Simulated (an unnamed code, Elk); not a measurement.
# Spin–orbit splittings in KCl

```
K Cl
1.0
     3.63400    0.00000    0.00000
     0.00000    3.63400    0.00000
     0.00000    0.00000    3.63400
K Cl
1 1
Direct
  0.00000 0.00000 0.00000
  0.50000 0.50000 0.50000
```

Atoms are numbered in the order listed.

The conventional cell has a = 3.634 Å, b = 3.634 Å, c = 3.634 Å, α = 90.00°, β = 90.00°, γ = 90.00°. K (atom 1) is surrounded by 8 Cl at 3.15 Å. Around Cl (atom 2) lie 8 K at 3.15 Å.

The cell is COD entry 1000050, as deposited and not checked against the literature; nothing was relaxed.

All numbers are computed: DFT, PBE, all-electron APW+lo, Dirac cores, scalar-relativistic bands (Elk 11.2.3 with local patches); DFT, PBE, all-electron APW+lo, Dirac cores, scalar-relativistic bands with second-variational spin-orbit coupling (Elk 11.2.3 with local patches).

Sampling and basis: a Γ-centred 7×7×7 k mesh, Fermi–Dirac smearing of 0.0136 eV, R·Kmax = 8 on the mean sphere radius, lmax = 10, no spin polarisation; local orbitals for empty d or f shells were added to the species files; the unnamed code's LAPW agrees with Elk's plain run of this crystal within 0.15 eV in the gap (where the two part, Elk's levels and gaps are left out).

Levels between -6 and 4 eV, each run counted from its own valence-band top. Scalar levels are listed once for both spins; with the coupling every spinor state is counted. Levels near the edges of the range can cross them.

Problem. At Γ (0.000, 0.000, 0.000) the scalar-relativistic levels are -0.23 (×3). What are they with spin–orbit coupling?

Solution. -0.32 (×2), -0.19 (×4).

Problem. At M (0.500, 0.500, 0.000) the scalar-relativistic levels are -1.44 (×2), 0.00. What are they with spin–orbit coupling?

Solution. -1.47 (×2), -1.42 (×2), 0.00 (×2).

Problem. At R (0.500, 0.500, 0.500) the scalar-relativistic levels are -1.74 (×3). What are they with spin–orbit coupling?

Solution. -1.81 (×2), -1.71 (×4).

Problem. Without the coupling the gap is 5.60 eV, indirect from M (0.5, 0.5, 0) to Γ. And with it?

Solution. 5.60 eV, indirect from M (0.5, 0.5, 0) to Γ.

Wall times with 2 atoms in the input: unnamed code, 4.8 s on one thread (processor not recorded). Each time covers all that its run computed. Some hosts were shared, so the times are rough. The unnamed code was a development build.
